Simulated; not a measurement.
**What DFT gives for ScCuO2**

```yaml
crystal:
  lattice:
    - [3.25190, 0.00000, 0.00000]
    - [-1.62595, 2.81623, 0.00000]
    - [0.00000, 0.00000, 11.53527]
  atoms:
    - { symbol: Cu, position: [0.33330, 0.66670, 0.25000] }
    - { symbol: Cu, position: [0.66660, 0.33330, 0.75000] }
    - { symbol: Sc, position: [0.00000, 0.00000, 0.00000] }
    - { symbol: Sc, position: [0.00000, 0.00000, 0.50000] }
    - { symbol: O, position: [0.33330, 0.66670, 0.08941] }
    - { symbol: O, position: [0.66660, 0.33330, 0.58941] }
    - { symbol: O, position: [0.33330, 0.66670, 0.41059] }
    - { symbol: O, position: [0.66670, 0.33340, 0.91059] }
```

Single point with PBE, no spin polarisation. Cutoff 420 eV, PAW datasets, 9×9×3 Γ-centred k mesh, gaussian filling (width 0.1265 eV).

(1) Are the atoms at rest?

(2) Is the cell too large or too small?

(3) Is it stable against the elements?

(4) How is the charge shared?

(5) Is there a gap, and of what kind?

(6) What do density and ELF say about some of the short contacts?

(7) What is the character of the valence top and the conduction bottom?

Origin: a database entry at a rescaled volume.

Answers

(1) Nearly at rest: the largest force is 0.025 eV/Å.

(2) The pressure is -2.2 GPa (compression positive), so with the atoms held at these fractions the cell would first shrink. The principal stresses -3.6, -1.5, -1.5 GPa differ, so its shape would change too.

(3) -2.36 eV an atom against the elements' usual phases (free molecules for gases, crystals otherwise, with no correction for O₂ or N₂), so it is bound against them; other compounds may still compete. Relaxing would lower it.

(4) Bader charges in e: Sc +2.03, Cu +0.55, O -1.29. In the mean Sc gives up most and O takes most.

(5) The gap is 2.35 eV, direct at the points sampled.

(6) Cu–O at 1.85 Å: least valence density 0.80 e/Å³ and ELF 0.24 there. Sc–O at 2.14 Å: least valence density 0.46 e/Å³ and ELF 0.15 there. Both are smooth PAW fields, read partly inside the augmentation spheres.

(7) Within 0.7 eV of the edges, the states project mainly on Cu d (73 %) and O p (18 %) below the gap and on Sc d (51 %) and Cu s (15 %) above it.

The run behind this (8 atoms in its input) took 78 s of wall time on one thread (processor not recorded). The program was a development build.
